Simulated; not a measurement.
NiTe2 (Melonite):

```xyz
3
Lattice="3.8610 0.0000 0.0000 -1.9305 3.3437 0.0000 0.0000 0.0000 5.2970" Properties=species:S:1:pos:R:3 pbc="T T T"
Te    1.9305    1.1146    3.9727
Te    0.0000    2.2291    1.3242
Ni    0.0000    0.0000    0.0000
```

- Program: an electronic-structure code
- Task: single point
- Functional: PBE
- Potentials or basis: built-in PAW
- Cutoff: 420 eV (not typed: the program's choice for these potentials)
- k mesh: 8 × 8 × 5
- Occupations: fermi-dirac, width 0.05 eV
- Spin: collinear spin, ferromagnetic start
- Starting moments: [0.0, 0.0, 1.0] μB

On this cell: pressure 1.0 GPa; largest force 0.033 eV/Å; net moment 0.00 μB per cell; band gap on the k mesh none (metal or under the smearing width).

The same run follows on a disturbed copy (atoms moved at random, drawn with an rms of 0.05 Å):

```
CELL_PARAMETERS angstrom
3.86100 0.00000 0.00000
-1.93050 3.34372 0.00000
0.00000 0.00000 5.29700
ATOMIC_POSITIONS crystal
Te 0.67467 0.33846 0.75023
Te 0.32365 0.66880 0.25286
Ni 0.98602 0.00587 0.99499
```

Problem. What does the disturbed cell give?

Solution. The energy (extrapolated to zero smearing) moves by +6.9 meV/atom; pressure 1.0 GPa; largest force 0.550 eV/Å; net moment 0.00 μB per cell; band gap on the k mesh none (metal or under the smearing width).

Forces in eV/Å, atoms in the order of the input:
```
Te  -0.331  0.052 -0.082
Te  -0.129  0.037 -0.206
Ni   0.460 -0.089  0.288
```

Stress tensor (GPa, compression positive):
```
 1.32 -0.43  0.62
-0.43  1.27 -0.06
 0.62 -0.06  0.39
```

Caveats: the starting moments weren't kept.

Cost: of two timed runs behind this (PBE single point; inputs of 3 atoms), the shorter needed 10 s of wall time and the longer 65 s, on one thread of Intel Xeon at 2.3 GHz. Launch command: `dft run input.yaml --threads 1 --pin off --max-ram 3584MiB --backend cpu --events-out ev --progress --plain --runs-dir out`. The hosts were shared, so the times are rough. The program was a development build.
